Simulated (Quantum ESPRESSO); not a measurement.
**SiO2 (Cristobalite) under changes of volume**

One of the cells (14.402 Å³/atom); the others are scaled copies at fixed shape and fractional positions:

```xyz
12
Lattice="4.9820 0.0000 0.0000 0.0000 4.9820 0.0000 0.0000 0.0000 6.9630" Properties=species:S:1:pos:R:3 pbc="T T T"
Si    3.9805    1.0015    5.2222
Si    3.4925    3.4925    3.4815
Si    1.0015    3.9805    1.7408
Si    1.4895    1.4895    0.0000
O     0.5155    1.1951    5.7227
O     1.2959    3.0065    0.5004
O     4.4665    3.7869    2.2412
O     3.6861    1.9755    3.9819
O     3.0065    1.2959    6.4626
O     3.7869    4.4665    4.7218
O     1.9755    3.6861    2.9811
O     1.1951    0.5155    1.2403
```

* Program: Quantum ESPRESSO 7.5
* Functional: revPBE
* Dispersion: D3(BJ)
* Potentials or basis: SSSP 1.3 efficiency PBE
* Cutoff: 748 eV
* Density cutoff: 5987 eV
* k mesh: 3 × 3 × 2
* Occupations: gaussian, width 0.2 eV
* Spin: no spin polarisation

| volume (Å³/atom) | energy over the lowest point (meV/atom) | pressure (GPa) | gap on the mesh (eV) | largest force (eV/Å) |
| --- | --- | --- | --- | --- |
| 13.538 | ? | ? | ? | ? |
| 13.826 | 42.43 | 13.6 | 6.22 | 0.979 |
| 14.114 | 21.59 | 9.3 | 6.11 | 0.733 |
| 14.402 | 7.99 | 5.5 | 5.99 | 0.509 |
| 14.690 | 1.02 | 2.0 | 5.87 | 0.314 |
| 14.978 | 0.00 | -1.2 | 5.74 | 0.177 |
| 15.266 | 4.41 | -4.0 | 5.60 | 0.195 |

Q: What does the run at 13.538 Å³/atom give?

A: Energy over the lowest point 71.35 meV/atom; pressure 18.3 GPa; gap on the mesh 6.33 eV; largest force 1.250 eV/Å.

Worked out: A Birch-Murnaghan fit of order 3 (a polynomial in V^(-2/3)) to the other rows has its minimum at 14.88 Å³/atom with B0 = V·E''(V) = 161 GPa and B' = 4.0 at fixed shape and positions, which overstates the stiffness. It gives 71.31 meV/atom at 13.538 Å³/atom, against the run's 71.35, and -dE/dV = 18.5 GPa, against 18.3. A parabola through the other rows of the gap, of slope -4.58 eV per unit of ln V (its deformation potential) there, extrapolates to 6.32 eV, against the run's 6.33.

Energies are extrapolated to zero smearing.

Caveats: all runs use coarse meshes; the potentials were made for another functional, which shifts forces and pressure; the cell was measured hot, at 340 K.

Timing: 7 timed runs behind this (revPBE+D3(BJ) single point; inputs of 12 atoms) needed 66 to 73 s of wall time each (median 69 s), on one thread of AMD EPYC 7B13 (Zen 3). Launch command: `OMP_NUM_THREADS=1 pw.x -in pw.in > pw.out`. The hosts were shared with other jobs, which can slow a run.
